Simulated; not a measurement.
Runs of the program on Cu3Pd. The structure is cubic, space group Pm-3m (No. 221). The conventional cell has a = 3.690 Å, b = 3.690 Å, c = 3.690 Å, α = 90.00°, β = 90.00°, γ = 90.00°. Around Pd (site symmetry m-3m) lie 12 Cu at 2.61 Å. Cu (site symmetry 4/mmm) is surrounded by 4 Pd at 2.61 Å and 8 Cu at 2.61 Å.

```tsv
task	level	cutoff (eV)	points for each segment of the path	gap on the mesh (eV)	pressure (GPa)
band structure	HSEsol	420	4	none	-3.3
single point	r2SCANh	500	-	none	(a)
single point	B3LYP	420	-	none	10.0
single point	HF	420	-	none	23.4
band structure	HSE03	420	4	none	(b)
single point	PBE0	420	-	none	(c)
single point	r2SCAN0	500	-	none	-0.8
single point	r2SCAN50	500	-	none	1.5
```

Alike in all rows: potentials or basis built-in PAW; no spin polarisation; cell as given; k mesh 4 × 4 × 4; smearing fermi-dirac 0.05 eV; the mesh is coarse, so values aren't converged.

Problem. Fill in the values left out.

Solution. (a) -1.9; (b) 2.8; (c) 2.6.

Caveats: all runs use coarse meshes; the PAW data sets come from PBE, with cores solved anew for the run's functional, which leaves a small shift of forces and pressure; the thresholds are loose for stress; so large a pressure means that the cell lies far from this level's equilibrium, or that cutoff or potentials fall short (some runs).

A k mesh can miss the band edges, and the runs leave out spin-orbit coupling on Pd.

A gap of «none» marks a metal or a gap under the smearing width.

Timing: 8 timed runs behind this (inputs of 4 atoms) took 16 to 61 s of wall time each (median 28 s), on one NVIDIA H100 GPU, with 2 threads of AMD EPYC 7R13 (Zen 3). Of these: B3LYP single point, 16 s; HF single point, 17 s; r2SCAN50 single point, 25 s; PBE0 single point, 32 s; HSEsol band structure, 47 s; r2SCANh single point, 61 s. This isn't a like-for-like benchmark. The hosts were shared, and the program was a development build.
